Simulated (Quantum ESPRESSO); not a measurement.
Crystal: MgZnO2.

```
Zn Mg O
1.0
     3.30570    0.00000    0.00000
    -1.65285    2.86282    0.00000
     0.00000    0.00000    5.20910
Zn Mg O
1 1 2
Direct
  0.66667 0.33333 0.00318
  0.33333 0.66667 0.49674
  0.66667 0.33333 0.38934
  0.33333 0.66667 0.88273
```

The cell comes from a database or a generator and needn't be the stable form of this composition.

Base run:

| Property | Result |
| --- | --- |
| Program | Quantum ESPRESSO 7.5 |
| Functional | PBE |
| Potentials or basis | SSSP 1.3 efficiency PBE |
| Cutoff | 748 eV |
| Density cutoff | 5987 eV |
| k mesh | 9 × 9 × 5 |
| Occupations | fermi-dirac, width 0.05 eV |
| Spin | no spin polarisation |

Its results: band gap on the k mesh 1.72 eV, direct; pressure -0.7 GPa; largest force 0.036 eV/Å.

**Question.** The run is repeated on the same cell with these changes: functional from PBE to LDA; potentials or basis from SSSP 1.3 efficiency PBE to GBRV 1.5 LDA; cutoff from 748 eV to 762 eV; density cutoff from 5987 eV to 6095 eV; valence electrons from 34 to 42. What comes out?

**Answer.** Band gap on the k mesh 1.66 eV, direct; pressure -9.4 GPa; largest force 0.208 eV/Å.

Wall times with 4 atoms in the input: PBE single point, 43 s; LDA band structure, 76 s. They ran on 2 MPI ranks of AMD EPYC 7R43 (Zen 3). Each time covers all that its run computed. The hosts were shared with other jobs, which can slow a run.
